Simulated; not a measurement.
K2PdC2 (P-3m1) from a database of computed structures at its r2SCAN geometry, run in a plane-wave code at 2 levels of theory. Calculated for a static, non-magnetic cell.

The LDA input:
```yaml
crystal:
  lattice:
    - [5.1098943624, 0.0, 0.0]
    - [-2.5549471812, 4.4252983285, 0.0]
    - [0.0, 0.0, 5.2672044743]
  atoms:
    - { symbol: K, position: [0.6666666667, 0.3333333333, 0.717818013] }
    - { symbol: K, position: [0.3333333333, 0.6666666667, 0.282181987] }
    - { symbol: Pd, position: [0.0, 0.0, 0.0] }
    - { symbol: C, position: [0.0, 0.0, 0.6197043934] }
    - { symbol: C, position: [0.0, 0.0, 0.3802956066] }
kpoints:
  mp_grid: { grid: [6, 6, 6] }
  band_path:
    path:
      - [0.0, 0.0, 0.0]
      - [0.5, 0.0, 0.0]
      - [0.3333333333, 0.3333333333, 0.0]
      - [0.0, 0.0, 0.5]
      - [0.5, 0.0, 0.5]
      - [0.3333333333, 0.3333333333, 0.5]
      - [0.0, 0.5, 0.5]
    npoints: 1
hamiltonian:
  xc: lda
scf:
  occupations: { method: fixed }
  n_extra_bands: 5
output:
  forces: true
  stress: true
  eigenvalues: true
  write_density: true
  write_potential: true
  elf: true
  volumetric_format: npy
```

Main results, then, where recorded, the levels near the gap in eV from the Fermi energy (columns number the bands from 0), one row a point of the path (Γ, M, K, A, L, H, L):
```
Crystal: 5 atoms, lattice volume = 119.106 Å³
Symmetry: 12 space group operations
Space group: P-3m1 (ITA 164)
```
```
Basis set: ecut = 420 eV, 2351 PW (Γ)
k-points: 34 of 216
SCF converged after 7 iterations
Free energy (F): -10322.741071 eV
Fermi energy:    4.655977 eV
--- Forces (eV/Å), atoms counted from 1 ---
  atom   1  K       0.00000      0.00000      0.05311
  atom   2  K       0.00000      0.00000    -0.05311
  atom   3  Pd      0.00000      0.00000      0.00000
  atom   4  C       0.00000      0.00000      0.60248
  atom   5  C       0.00000      0.00000    -0.60248
--- Stress (GPa, compression-positive) ---
       -1.896779       0.000000       0.000000
        0.000000      -1.896779       0.000000
        0.000000       0.000000      -4.046034
  P = ⅓ Tr σ = -2.6132 GPa (-26.132 kbar)
```
```tsv
band_17	band_18	band_19	band_20	band_21	band_22	band_23	band_24
-1.856	-1.856	-1.520	-1.096	-1.096	4.041	4.416	5.225
-1.913	-1.816	-1.194	-1.005	-0.490	2.426	3.575	4.622
-1.858	-1.858	-1.081	-1.081	-0.418	2.792	2.792	5.124
-1.361	-1.105	-1.105	0.000	0.000	2.676	2.676	3.610
-1.162	-1.012	-0.736	-0.050	-0.027	1.368	2.879	4.651
-1.071	-1.071	-0.682	-0.063	-0.063	1.942	1.942	4.799
-1.162	-1.012	-0.736	-0.050	-0.027	1.368	2.879	4.651
```

The LDA gap is indirect, 1.37 eV (A to L), below the direct gap of 1.40 eV at L.

PBE+SOC. Against the first input these blocks differ (the band path and keys that only write files left aside):
```yaml
hamiltonian:
  xc: pbe
scf:
  occupations: { method: fixed }
  n_extra_bands: 10
magnetization:
  noncollinear: true
  spin_orbit: true
```

```
Basis set: ecut = 420 eV, 2351 PW (Γ)
k-points: 34 of 216
SCF converged after 11 iterations
Free energy (F): -10552.417145 eV
Fermi energy:    5.120413 eV
--- Forces (eV/Å), atoms counted from 1 ---
  atom   1  K       0.00000      0.00000      0.00876
  atom   2  K       0.00000      0.00000    -0.00876
  atom   3  Pd      0.00000      0.00000      0.00000
  atom   4  C       0.00000      0.00000      0.57144
  atom   5  C       0.00000      0.00000    -0.57144
--- Stress (GPa, compression-positive) ---
        0.867003       0.000000       0.000000
        0.000000       0.867003       0.000000
        0.000000       0.000000       1.680645
  P = ⅓ Tr σ = 1.1382 GPa (11.382 kbar)
```
```tsv
band_34	band_35	band_36	band_37	band_38	band_39	band_40	band_41	band_42	band_43	band_44	band_45	band_46	band_47	band_48	band_49
-2.041	-2.041	-1.909	-1.909	-1.509	-1.509	-1.327	-1.327	-1.027	-1.027	4.103	4.103	4.442	4.442	5.186	5.186
-2.045	-2.045	-1.904	-1.904	-1.348	-1.348	-1.009	-1.009	-0.530	-0.530	2.442	2.442	3.616	3.616	4.611	4.611
-2.024	-2.024	-1.910	-1.910	-1.313	-1.313	-1.011	-1.011	-0.460	-0.460	2.807	2.807	2.822	2.822	5.079	5.079
-1.416	-1.416	-1.396	-1.396	-1.037	-1.037	-0.139	-0.139	0.000	0.000	2.596	2.596	2.685	2.685	3.716	3.716
-1.389	-1.389	-1.020	-1.020	-0.819	-0.819	-0.158	-0.158	-0.031	-0.031	1.359	1.359	2.833	2.833	4.767	4.767
-1.367	-1.367	-1.000	-1.000	-0.783	-0.783	-0.173	-0.173	-0.054	-0.054	1.887	1.887	1.957	1.957	4.885	4.885
-1.389	-1.389	-1.020	-1.020	-0.819	-0.819	-0.158	-0.158	-0.031	-0.031	1.359	1.359	2.833	2.833	4.767	4.767
```

With PBE+SOC the valence top lies at A and the conduction bottom at L, 1.36 eV higher; the smallest vertical gap, at L, is 1.39 eV. The mean pressure at these positions is +1.14 GPa, compression counted positive.

Totals of different functionals, or with and without spin-orbit coupling, can't be compared.

Only the levels marked +SOC include spin-orbit coupling.

Time and hardware: 5 timed runs behind this (inputs of 5 atoms) needed 2 to 16 s of wall time each (median 4.8 s), on 4 threads of Arm Neoverse V2. Of these: LDA single point, 2 s; PBE band structure, 2.8 s; PBE relaxation, 4.8 s; r2SCAN relaxation, 13 s. Launch command: `dft run input.yaml --threads 4 --pin off --max-ram 5529MiB --backend cpu --events-out ev --progress --plain --runs-dir out`. Each time covers all that its run computed. The hosts were shared, and the program was a development build.
